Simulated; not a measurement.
ThSi2:

```
Th Si
1.0
     3.98500    0.00000    0.00000
    -1.99250    3.45111    0.00000
     0.00000    0.00000    4.22000
Th Si
1 2
Direct
  0.00000 0.00000 0.00000
  0.66667 0.33333 0.50000
  0.33333 0.66667 0.50000
```

Base run:

* Program: an electronic-structure code
* Functional: LDA
* Potentials or basis: built-in PAW
* Cutoff: 420 eV (not typed: the program's choice for these potentials)
* k mesh: 8 × 8 × 6
* Occupations: fermi-dirac, width 0.05 eV
* Spin: no spin polarisation

Its results: band gap on the k mesh none (metal or under the smearing width); pressure 1.4 GPa.

**Question.** The run is repeated on the same cell with these changes: functional from LDA to PBE. What comes out?

**Answer.** Band gap on the k mesh none (metal or under the smearing width); pressure 6.9 GPa.

PBE binds less tightly than LDA, so the same cell stands under more pressure.

Caveats: spin-orbit coupling is left out, which moves the levels of the heavy elements; the PAW data sets come from PBE, with cores solved anew for the run's functional, which leaves a small shift of forces and pressure (some runs).

Wall time of the runs with 3 atoms in the input: LDA single point, 1.6 s; PBE band structure, 2.7 s. They ran on 2 threads of Arm Neoverse V2. The times give a sense of scale, and aren't a controlled comparison. The hosts were shared, and the program was a development build.
